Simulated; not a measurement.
Runs of the program on Ge. It takes space group Cmmm (No. 65, orthorhombic). The conventional cell has a = 2.794 Å, b = 5.201 Å, c = 2.698 Å, α = 90.00°, β = 90.00°, γ = 90.00°. Around Ge (site symmetry mmm) lie 8 Ge at 2.70 to 2.95 Å. This isn't the form of Ge at room conditions, which is diamond.

```csv
task,level,spin,cell,k mesh,points for each segment of the path,mesh quality,gap on the mesh (eV),pressure (GPa),relaxed volume (Å³/atom)
relaxation of cell and atoms,PBEsol+D3(BJ),off,relaxed,11 × 11 × 10,-,not flagged,none,0.0,17.69
projected density of states,PBEsol,off,as given,6 × 6 × 6,-,coarse,none,-4.1,-
projected density of states,LDA,off,as given,6 × 6 × 6,-,coarse,none,-5.7,-
projected density of states,PBE0,off,as given,6 × 6 × 6,-,coarse,none,-3.3,-
band structure,LDA,off,as given,11 × 11 × 10,14,not flagged,none,(a),-
relaxation of cell and atoms,LDA,off,relaxed,11 × 11 × 10,-,not flagged,none,0.0,17.97
band structure,LDA,"SOC, no magnetisation",as given,8 × 8 × 7,14,not flagged,none,-5.7,-
relaxation of cell and atoms,RPBE+D4,off,relaxed,11 × 11 × 10,-,not flagged,none,0.0,18.21
relaxation of cell and atoms,RPBE+D3(BJ),off,relaxed,11 × 11 × 10,-,not flagged,none,0.0,15.68
projected density of states,HSE06,off,as given,6 × 6 × 6,-,coarse,none,-3.1,-
relaxation of cell and atoms,PBEsol+D4,off,relaxed,11 × 11 × 10,-,not flagged,none,0.0,17.95
relaxation of cell and atoms,revPBE+D3(BJ),off,relaxed,11 × 11 × 10,-,not flagged,none,0.0,(b)
```

Alike in all rows: potentials or basis built-in PAW; cutoff (eV) 420; smearing fermi-dirac 0.05 eV.

Estimate the missing entries.

(a) -5.6; (b) 18.18.

Caveats: some runs use coarse meshes; the PAW data sets come from PBE, with cores solved anew for the run's functional, which leaves a small shift of forces and pressure; the plane-wave basis is chosen anew once the cell has moved, so the energies of steps on either side of that aren't comparable (some runs); pairwise dispersion overbinds metals, which lowers pressure and volume (some runs); the thresholds are loose for stress (some runs); the volume moved by over 15 % (some runs).

A k mesh can miss the band edges, and rows without SOC leave out spin-orbit coupling on Ge.

A gap of «none» marks a metal or a gap under the smearing width.

Runs at the PBE level aren't shown here.

Time and hardware: 12 timed runs behind this took 1.1 to 23 s of wall time each (median 12 s), on 2 threads of various Arm Neoverse processors. For example: LDA band structure, 4.3 s; LDA band structure with spin-orbit coupling, 11 s; RPBE+D4 cell relaxation, 13 s; PBEsol+D3(BJ) cell relaxation, 13 s; revPBE+D3(BJ) cell relaxation, 18 s; LDA cell relaxation, 23 s. Launch command: `dft run input.yaml --threads 2 --pin off --max-ram 5632MiB --backend cpu --events-out ev --progress --plain --runs-dir out`. The times give a sense of scale, and aren't a controlled comparison. The hosts were shared, so the times are rough. The program was a development build.
